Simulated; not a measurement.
GaN (started from an entry of an open crystallographic database), relaxed with r2SCAN in a PAW code: space group Fm-3m (No. 225), cubic; conventional cell a = 4.217 Å, 9.37 Å³ an atom. Ga is surrounded by 6 N at 2.11 Å; N is surrounded by 6 Ga at 2.11 Å. The primitive cell holds 2 atoms in 18.75 Å³. The values are computed, non-magnetic, and not measurements.

Computed values: HSE06+SOC (6×6×6) gives a least gap of 1.89 eV and a least direct gap of 4.13 eV. r2SCAN's ε∞ is 7.30.

Q: What is the density?

A: The cell holds 1 Ga, 1 N: M = 1×69.723 + 1×14.007 = 83.73 u in V = 18.75 Å³. ρ = 1.66054 × M/V = 1.66054 × 83.73/18.75 = 7.415 g/cm³, for the static r2SCAN lattice.

Q: At what wavelength does absorption set in by HSE06+SOC, excitons left aside?

A: λ = 1239.84 eV nm/E: 656 nm for the least gap, where it needs phonons and is weak, and 300 nm for direct transitions.

Q: What refractive index and reflectivity at normal incidence follow, below the gap and above the phonons?

A: n = √7.30 = 2.702; R = ((n − 1)/(n + 1))² = (1.702/3.702)² = 21.1 % a face.

Only the levels marked +SOC include spin-orbit coupling.

The meshes of the hybrids are coarse, so their gaps aren't converged to the digits shown.

Time and hardware: 6 timed runs behind this (inputs of 2 atoms) took 0.82 s to 1.9 min of wall time each (median 5 s), on 2 threads of Arm Neoverse V1. Among them: r2SCAN relaxation, 5.3 s. Launch command: `dft run input.yaml --threads 2 --pin off --max-ram 2211MiB --backend cpu --events-out ev --progress --plain --runs-dir out`. The hosts were shared, and the program was a development build.
